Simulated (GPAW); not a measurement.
KFeF3:

```
Fe K F
1.0
     4.11980    0.00000    0.00000
     0.00000    4.11980    0.00000
     0.00000    0.00000    4.11980
Fe K F
1 1 3
Direct
  0.00000 0.00000 0.00000
  0.50000 0.50000 0.50000
  0.00000 0.00000 0.50000
  0.00000 0.50000 0.00000
  0.50000 0.00000 0.00000
```

```yaml
Program: GPAW 26.7.0
Task: relaxation of cell and atoms
Functional: revPBE
Potentials_or_basis: the program's PAW data sets (release 1.2.1) made for this functional
Cutoff: 800 eV
Basis: pw
k_mesh: 5 × 5 × 5
Occupations: fermi-dirac, width 0.05 eV
Spin: collinear spin, ferromagnetic start
Starting_moments: "[3.0, 0.0, 0.0, 0.0, 0.0] μB"
```

At the start: pressure 4.6 GPa; volume 13.98 Å³/atom.

Task: How do energy, volume and symmetry change on relaxing?

Result: Over 4 steps the energy falls by 19.6 meV/atom and the volume is 14.87 Å³/atom (+6.3 %); space group Pm-3m (No. 221, to 0.05 Å); moment 4.00 μB per cell.

Step by step:
| step | energy change (eV) | largest force (eV/Å) | pressure (GPa) | volume (Å³) |
| --- | --- | --- | --- | --- |
| 1 | 0.0000 | 0.0000 | 4.61 | 69.92 |
| 2 | -0.0101 | 0.0000 | 4.32 | 70.17 |
| 3 | -0.0945 | 0.0000 | 0.31 | 74.03 |
| 4 | -0.0979 | 0.0000 | 0.02 | 74.36 |

Final structure:
```
Fe K F
1.0
     4.20506    0.00000    0.00000
     0.00000    4.20506    0.00000
     0.00000    0.00000    4.20506
Fe K F
1 1 3
Direct
  0.00000 0.00000 0.00000
  0.50000 0.50000 0.50000
  0.00000 0.00000 0.50000
  0.00000 0.50000 0.00000
  0.50000 0.00000 0.00000
```

Caveat: each step starts from the last one's moments, so a moment once lost doesn't come back; the real-space grid changes only in steps as the cell moves; a cell with one magnetic atom can't hold antiferromagnetic order, which such compounds often take.

The revPBE cell relaxation behind this (5 atoms in its input) took 3.4 min on one thread of Arm Neoverse V1. The host was shared with other jobs, which can slow a run.
